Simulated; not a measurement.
Input, command and steps of a relaxation.

```yaml
crystal:
  lattice:
    - [3.6573708149, 0.0, 0.0]
    - [-1.8286854075, 3.1673760368, 0.0]
    - [0.0, 0.0, 13.3721439341]
  atoms:
    - { symbol: Te, position: [0.3333333333, 0.6666666667, 0.881523098] }
    - { symbol: Te, position: [0.6666666667, 0.3333333333, 0.118476902] }
    - { symbol: Te, position: [0.6666666667, 0.3333333333, 0.381523098] }
    - { symbol: Te, position: [0.3333333333, 0.6666666667, 0.618476902] }
    - { symbol: W, position: [0.3333333333, 0.6666666667, 0.25] }
    - { symbol: W, position: [0.6666666667, 0.3333333333, 0.75] }
basis:
  ecutwfc: 420
kpoints:
  mp_grid: { grid: [9, 9, 2] }
hamiltonian:
  xc: pbe
  dispersion: d3bj
scf:
  occupations: { method: gaussian, width: 0.02 }
output:
  forces: true
  stress: true
  eigenvalues: true
  write_density: true
  write_potential: true
  elf: true
  volumetric_format: npy
relax:
  adjacent_minimum: "off"
  f_tol: 0.008
  max_steps: 40
  cell: { stress_tol: 0.015, fix: [a, b, gamma] }
```

```bash
dft run input.yaml --threads 1 --pin off --max-ram 2560MiB --backend cpu --events-out ev --progress --plain --runs-dir out
```

All numbers below come from DFT PBE+D3(BJ), scalar-relativistic, plane waves, PAW.

Of 5 frames 4 are shown, positions in Å and forces in eV/Å; the SCF threshold varies from step to step. Steps run on the plane waves of an earlier cell, with a Pulay correction in the pressure. The basis is chosen afresh for the last frame, the zero of the energies, and at times for earlier ones too; energy and pressure step there, also at an unchanged geometry. The mark taken_back stands on steps that the optimiser undid.

```xyz
6
Lattice="3.6574 0.0000 0.0000 -1.8287 3.1674 0.0000 0.0000 0.0000 13.3721" Properties=species:S:1:pos:R:3:forces:R:3 pbc="T T T" step=1 free_energy_over_end_meV_per_atom=0.42 pressure_GPa=-3.66
Te    0.0000    2.1116   11.7879    0.0000    0.0000    0.0640
Te    1.8287    1.0558    1.5843    0.0000    0.0000   -0.0640
Te    1.8287    1.0558    5.1018    0.0000    0.0000    0.0640
Te    0.0000    2.1116    8.2704    0.0000    0.0000   -0.0640
W     0.0000    2.1116    3.3430    0.0000    0.0000    0.0000
W     1.8287    1.0558   10.0291    0.0000    0.0000    0.0000
6
Lattice="3.6574 0.0000 0.0000 -1.8287 3.1674 0.0000 0.0000 0.0000 13.5707" Properties=species:S:1:pos:R:3:forces:R:3 pbc="T T T" step=2 free_energy_over_end_meV_per_atom=0.86 pressure_GPa=-4.86 taken_back
Te    0.0000    2.1116   11.9553    0.0000    0.0000   -0.1577
Te    1.8287    1.0558    1.6154    0.0000    0.0000    0.1577
Te    1.8287    1.0558    5.1700    0.0000    0.0000   -0.1577
Te    0.0000    2.1116    8.4007    0.0000    0.0000    0.1577
W     0.0000    2.1116    3.3927    0.0000    0.0000    0.0000
W     1.8287    1.0558   10.1780    0.0000    0.0000    0.0000
6
Lattice="3.6574 0.0000 0.0000 -1.8287 3.1674 0.0000 0.0000 0.0000 13.4671" Properties=species:S:1:pos:R:3:forces:R:3 pbc="T T T" step=3 free_energy_over_end_meV_per_atom=0.04 pressure_GPa=-4.06
Te    0.0000    2.1116   11.8646    0.0000    0.0000    0.0078
Te    1.8287    1.0558    1.6024    0.0000    0.0000   -0.0078
Te    1.8287    1.0558    5.1311    0.0000    0.0000    0.0078
Te    0.0000    2.1116    8.3360    0.0000    0.0000   -0.0078
W     0.0000    2.1116    3.3668    0.0000    0.0000    0.0000
W     1.8287    1.0558   10.1003    0.0000    0.0000    0.0000
6
Lattice="3.6574 0.0000 0.0000 -1.8287 3.1674 0.0000 0.0000 0.0000 13.4797" Properties=species:S:1:pos:R:3:forces:R:3 pbc="T T T" step=5 free_energy_over_end_meV_per_atom=0.00 pressure_GPa=-4.12
Te    0.0000    2.1116   11.8749    0.0000    0.0000   -0.0011
Te    1.8287    1.0558    1.6048    0.0000    0.0000    0.0011
Te    1.8287    1.0558    5.1351    0.0000    0.0000   -0.0011
Te    0.0000    2.1116    8.3446    0.0000    0.0000    0.0011
W     0.0000    2.1116    3.3699    0.0000    0.0000    0.0000
W     1.8287    1.0558   10.1097    0.0000    0.0000    0.0000
```

It took 59 s on 1 thread of Intel(R) Xeon(R) Platinum 8375C CPU @ 2.90GHz (Ice Lake), with other jobs on the host, peak memory 0.59 GiB.

Spin–orbit coupling is left out, which can shift energies with elements as heavy as these. An atom lies near a switch of its D3 coefficient C6 between reference coordination numbers, so the dispersion energy changes steeply there and can make or shift the minimum.